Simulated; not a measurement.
The calculation used DFT PBE, scalar-relativistic, plane waves, PAW. All cells share a 420 eV cutoff and Γ-centred k meshes spaced at most about 0.3 Å⁻¹ (about 0.25 or finer for metals, 2π included). No spin polarisation.

These are static total energies at zero pressure.

Compare these two cells of CoSi, each relaxed at this level.

A.

```
CELL_PARAMETERS angstrom
2.61682 0.00000 0.00000
0.00000 2.61682 0.00000
0.00000 0.00000 3.13582
ATOMIC_POSITIONS crystal
Co 0.00000 0.00000 0.00000
Si 0.50000 0.50000 0.50000
```

B.

```
CELL_PARAMETERS angstrom
4.83126 0.00000 0.00000
-2.41563 4.18399 0.00000
0.00000 0.00000 3.73356
ATOMIC_POSITIONS crystal
Co 0.00000 0.50000 0.00000
Co 0.50000 0.50000 0.00000
Co 0.50000 0.00000 0.00000
Si 0.66667 0.33333 0.50000
Si 0.33333 0.66667 0.50000
Si 0.00000 0.00000 0.00000
```

Question: Which form is favoured at zero pressure, and by what margin per atom?

Answer: B is lower, by 39 meV/atom. A has the tetragonally distorted caesium chloride type, space group P4/mmm (No. 123), 10.7 Å³/atom and no gap on its mesh; B has the CoSn type, space group P6/mmm (No. 191), 12.6 Å³/atom and no gap. Counting Si atoms around Co (those within 1.25 times the shortest such distance or 1.15 times the sum of covalent radii), A has Co 8 and B has Co 6. The lower one is the more open, so pressure narrows the difference. Both come from invented guesses. The lowest form computed isn't among them: it has the FeSi (B20) type, space group P2_13 (No. 198), 10.9 Å³/atom, is reached from a cell as deposited in COD and lies 171 meV/atom below the best shown.

A magnetic state wasn't ruled out in cells without spin, among them P4/mmm, P6/mmm. Cells relaxed within their symmetry can be saddle points. Some structure types and database cells were kept out of the candidates from the start, so a known form may be missing.
